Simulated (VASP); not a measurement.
A run of VASP 6.6.1 is set up as follows.

Contents of INCAR:

```
ALGO = Normal ; EDIFF = 1E-7
ENCUT = 520 ; GGA = PS
GGA_COMPAT = False ; ISIF = 2
ISMEAR = 0 ; LASPH = True
LCHARG = False ; LNONCOLLINEAR = True
LORBIT = 11 ; LORBMOM = True
LREAL = False ; LSORBIT = True
LWAVE = False ; MAGMOM = 0 0 0 0 0 0 0 0 0
NBANDS = 37 ; NELM = 150
PREC = Accurate ; SIGMA = 0.01
```

File KPOINTS:

```
k-points
0
Gamma
  3 3 3
```

Contents of POSCAR:

```
K2Se
1.0
    0.0000000000      3.8380000000      3.8380000000
    3.8380000000      0.0000000000      3.8380000000
    3.8380000000      3.8380000000      0.0000000000
K Se
2 1
Direct
    0.2500000000      0.2500000000      0.2500000000
    0.7500000000      0.7500000000      0.7500000000
    0.0000000000      0.0000000000      0.0000000000
```

Potentials or basis: VASP PAW PBE potentials, release 64 (K_sv, Se).

Launch:

```bash
$ cat potpaw_PBE.64/K_sv/POTCAR potpaw_PBE.64/Se/POTCAR > POTCAR
$ mpirun -np 1 vasp_ncl > vasp.out
```

(1) What does it give for the net moment?

(2) What does it give for the pressure?

## Answers

(1) 0.00 μB per cell.

(2) -0.4 GPa.

Caveat: the k mesh is coarse (spacing up to 0.47 Å⁻¹), so the values aren't converged; the PAW data sets were made with another functional, which shifts forces and pressure a little.

The PBEsol single point with spin-orbit coupling behind this (3 atoms in its input) needed 82 s of wall time on one MPI rank of AMD EPYC 7R13 (Zen 3). The host was shared with other jobs.
